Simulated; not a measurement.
# PdSb (SbPd-type): zero-pressure volume and bulk modulus with r²SCAN + rVV10

One table from this session's results is given with a row withheld; the runs are named, their logs left out.

The COD entry's cell or inner coordinates are ideal or old and differ from later refinements, so a difference from it is no clean test against experiment.

Method: DFT r²SCAN + rVV10, scalar-relativistic, plane waves, PAW.

1 further run of the same task is left out (it didn't finish). Runs told in other sessions of the task aren't counted.

## The system as given

Symmetry: P6_3/mmc, No. 194, hexagonal system. Conventional cell: a = 4.060 Å, b = 4.060 Å, c = 5.611 Å, α = 90.00°, β = 90.00°, γ = 120.00°. Sb (site symmetry -6m2) has 6 Pd at 2.73 Å in its first shell of neighbours. Pd (site symmetry -3m) has 6 Sb at 2.73 Å and 2 Pd at 2.81 Å in its first shell of neighbours.

Coordinates:

```cif
data_structure
_symmetry_space_group_name_H-M 'P6_3/mmc'
_symmetry_Int_Tables_number 194
_cell_length_a 4.0595
_cell_length_b 4.0595
_cell_length_c 5.6108
_cell_angle_alpha 90.000
_cell_angle_beta 90.000
_cell_angle_gamma 120.000
_cell_volume 80.08
loop_
_atom_site_label
_atom_site_type_symbol
_atom_site_symmetry_multiplicity
_atom_site_Wyckoff_symbol
_atom_site_fract_x
_atom_site_fract_y
_atom_site_fract_z
_atom_site_occupancy
Sb1 Sb 2 c 0.33333 0.66667 0.25000 1
Pd1 Pd 2 a 0.00000 0.00000 0.00000 1
```

An earlier run on this cell at PBE gave 6.37 GPa at 20.019 Å³/atom (6×6×4 mesh), a metal on this mesh. The cell is compressed at this level.

The first run:

File input.yaml:

```yaml
crystal:
  lattice:
    - [4.0595217575, 0.0, 0.0]
    - [-2.0297608787, 3.5156489692, 0.0]
    - [0.0, 0.0, 5.6108479602]
  atoms:
    - { symbol: Sb, position: [0.3333333333, 0.6666666667, 0.25] }
    - { symbol: Sb, position: [0.6666666667, 0.3333333333, 0.75] }
    - { symbol: Pd, position: [0.0, 0.0, 0.0] }
    - { symbol: Pd, position: [0.0, 0.0, 0.5] }
basis:
  ecutwfc: 500
  ecutrho_ratio: 4
kpoints:
  mp_grid: { grid: [6, 6, 4] }
hamiltonian:
  xc: r2scan
  dispersion: rvv10
scf:
  occupations: { method: gaussian, width: 0.05 }
output:
  forces: true
  stress: true
  eigenvalues: true
relax:
  f_tol: 0.02
  max_steps: 40
  cell: { stress_tol: 0.2, fix: [volume] }
```

Run with:

```console
$ dft run input.yaml --threads 4 --pin off --max-ram 8192MiB --backend cpu --events-out ev --progress --plain --runs-dir out
```

Among the steps run: At the given cell; Stepping to 20.292 Å³/atom; Stepping to 20.337 Å³/atom; Volume × 0.98 of the new zero; Volume × 1.02 of the new zero; Volume × 0.96 of the new zero; Volume × 1.04 of the new zero.

One table of the session follows, with a row left open; its other results are not shown here.

It belongs to the step «Energy and pressure against volume». 

```
volume (Å³/atom)  energy (meV/atom)  pressure (GPa)
          19.523              13.77            5.65
          19.930               3.31            2.65
          20.337               0.00            0.00
          20.743                  ?               ?
          21.150              11.68           -4.35
```

**Question.** Estimate the row for volume (Å³/atom) = 20.743.

Worked estimate for «energy (meV/atom)». A straight line through the neighbours (20.337, 0.00) and (21.150, 11.68) gives 0.00 + (11.68 − 0.00) × (20.743 − 20.337) / (21.150 − 20.337) = 5.83; a parabola fitted to 3 rows on both sides gives 2.79.

**Answer.** energy (meV/atom): 3.07; pressure (GPa): -2.33. In «energy (meV/atom)» the line misses by +2.76 and the parabola by -0.28.

Run times: 8 of the runs behind this (inputs of 4 atoms) took 3.9 to 8.3 s of wall time each (median 7.9 s), on 4 threads of Arm Neoverse V1. Of these: PBE fixed-volume relaxation, 3.9 s. The hosts were shared, so the times are rough. The program was a development build.
